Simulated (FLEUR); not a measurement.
Runs of FLEUR MaX-R8.1 (later development tree) on NiPt. The structure is trigonal, space group R-3m (No. 166). The conventional cell has a = 2.614 Å, b = 2.614 Å, c = 12.251 Å, α = 90.00°, β = 90.00°, γ = 120.00°. Pt (site symmetry -3m) is surrounded by 6 Ni at 2.54 Å and 6 Pt at 2.61 Å. Ni (site symmetry -3m) has 6 Pt at 2.54 Å and 6 Ni at 2.61 Å as nearest neighbours. The cell comes from a database or a generator and needn't be the stable form of this composition.

```csv
cell,gap on the mesh (eV),moment (μB)
"R-3m, 12.08 Å³/atom",none,(a)
"R-3m, 12.75 Å³/atom",none,1.01
"R-3m, 11.41 Å³/atom",none,0.85
"R-3m, 10.74 Å³/atom",none,0.69
```

Alike in all rows: task single point; level PBEsol; potentials or basis all-electron, FLAPW; spin collinear, ferromagnetic start; k mesh 11 × 11 × 11; smearing fermi-dirac 0.05 eV; kmax 5.33 1/bohr.

Task: Estimate the missing entries.

Result: (a) 0.95.

A k mesh can miss the band edges, and the runs leave out spin-orbit coupling on Pt.

A gap of «none» marks a metal or a gap under the smearing width.

Cost: 4 timed runs behind this (PBEsol single point; inputs of 2 atoms) took 22 min of wall time each, on one thread of Intel Xeon at 2.5 GHz (Skylake/Cascade Lake). Launch command: `inpgen -f crystal.txt -profile fastHighL; fleur_MPI`. The hosts were shared, so the times are rough.
